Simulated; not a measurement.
A run on PtRh that went wrong

Someone meant to compute PtRh with PBE, plane waves and PAW and wrote this input.

```yaml
crystal:
  lattice:
    - [0.7251104237, 0.4186426983, 2.3687232652]
    - [-0.7251104237, 0.4186426983, 2.3687232652]
    - [0.0, -0.8372853966, 2.3687232652]
  atoms:
    - { symbol: Rh, position: [0.5, 0.5, 0.5] }
    - { symbol: Pt, position: [0.0, 0.0, 0.0] }
basis:
  ecutwfc: 420
kpoints:
  mp_grid: { grid: [18, 18, 18] }
hamiltonian:
  xc: pbe
scf:
  occupations: { method: gaussian, width: 0.1 }
output:
  forces: true
  stress: true
  eigenvalues: true
```

From the log (HF is the Harris–Foulkes energy, dr2 the density residual in eV):

```text
basis.fft_grid_basis auto: the FFT boxes are laid along the combinations [[1, 0, -1], [0, 1, -1], [0, 0, 1]] of the cell's own vectors, 1.450, 1.450 and 2.512 Å long. The dense box has 15×15×18 points. Along the cell's own vectors, as sized, it would have 18×18×18, 1.44 times as many. Of the 12 symmetry operations that the crystal satisfies within crystal.symmetry.tolerance (time reversal apart …
Pseudopotential: Rh, paw, valence charge 17, recommended cutoff 420 eV (normal)
Pseudopotential: Pt, paw, valence charge 18, recommended cutoff 420 eV (normal)
Crystal: 2 atoms, lattice volume = 4.314 Å³
Basis set: ecut = 420 eV, 91 PW (Γ), FFT grids on a1−a3, a2−a3, a3, exchange–correlation on 30×30×36 points (8 copies of the dense FFT grid, shifted against one another)
Bands: 22, of which v1, the nominal top of the filled ones, is band 18 counted from 1 (17 counted from 0)
Symmetry: 12 space group operations
Space group: R-3m (ITA 166), of the structure as read, at distance tolerance 1.6e-5 Å
k-points: 580 of 5832
Initial density: superposition of atomic densities, corrected by the library's trained network
SCF iter   1: HF=-18440.328401 eV  Δρ=6.04e0  dr2=6.25e2
automatic band count: the SCF goes on with 26 bands, as 22 were too few: the levels above may hold too much charge
SCF iter   2: HF=-18438.563588 eV  Δρ=2.28e0  dr2=7.00e1
SCF iter   3: HF=-18405.910077 eV  Δρ=2.98e-1  dr2=7.28e-1
SCF iter   4: HF=-18407.898385 eV  Δρ=1.28e-1  dr2=8.41e-1
   ...
SCF iter   7: HF=-18407.660213 eV  Δρ=4.36e-4  dr2=3.45e-6
SCF iter   8: HF=-18407.660206 eV  Δρ=5.94e-5  dr2=3.88e-8
SCF iter   9: F=-18407.660206 eV  HF=-18407.660206 eV  Δρ=7.05e-6  dr2=5.94e-10
Error: refused after 9 iterations: one_centre_occupation = 2.98e0 (threshold 2.00e0); read on the Pt atom at site 1 (counted from 0), in its partial waves of l = 1. The loop had accepted its state. The figure is how many electrons the atom's PAW partial-wave expansion lays in one spin orbital inside its sphere …
```

Problem. Name the fault and the cure.

Solution. The fault is lattice vectors converted from bohr twice. Every length is 0.529 of its true value, so the cell is crushed to 15 % of its volume. The cure is the vectors in angstrom.

The change to the input:

```diff
 crystal:
   lattice:
-    - [0.7251104237, 0.4186426983, 2.3687232652]
-    - [-0.7251104237, 0.4186426983, 2.3687232652]
-    - [0.0, -0.8372853966, 2.3687232652]
+    - [1.370260657, 0.7911203592, 4.4762400203]
+    - [-1.370260657, 0.7911203592, 4.4762400203]
+    - [0.0, -1.5822407183, 4.4762400203]
```

Result of the mended run: no gap, a pressure of 5.27 GPa.

Run times: of two timed runs behind this (inputs of 2 atoms; 1 unconverged or failed), the shorter lasted 5.9 s of wall time and the longer 8.1 s, on 2 threads (processor not recorded). The program was a development build.
